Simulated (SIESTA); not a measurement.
Au in SIESTA: the effect of basis

The system is Au.

```xyz
1
Lattice="0.0000 2.0350 2.0350 2.0350 0.0000 2.0350 2.0350 2.0350 0.0000" Properties=species:S:1:pos:R:3 pbc="T T T"
Au    0.0000    0.0000    0.0000
```

Alike in all runs:

* Program: SIESTA 5.4.2
* Task: band structure
* Functional: PBEsol
* Potentials or basis: PseudoDojo 0.4 standard (PBEsol files)
* Grid cutoff: 800 Ry
* Energy shift: 0.003 Ry
* k mesh: 11 × 11 × 11
* Occupations: fermi-dirac, width 0.05 eV
* Spin: no spin polarisation

```csv
basis,pressure (GPa)
SZ,30.3
SZP,?
DZ,-2.6
DZP,3.2
TZP,2.0
TZDP,2.4
```

Q: What does the run with basis SZP give?

A: Pressure -1.2 GPa.

Caveats: short orbitals over semicore shells can move pressures by several GPa; the basis of atomic orbitals isn't converged, which shifts pressures, moduli and gaps; the basis has no polarisation orbitals (some runs); the pressure on the cell as given is tens of GPa (some runs).

Runs at the PBE level aren't shown here.

Timing: 6 timed runs behind this (PBEsol band structure) needed 3.5 to 29 s of wall time each (median 12 s), on one thread of Arm Neoverse V1. Launch command of the longest: `siesta < Au.fdf > Au.out 2>&1`. The hosts were shared, so the times are rough.
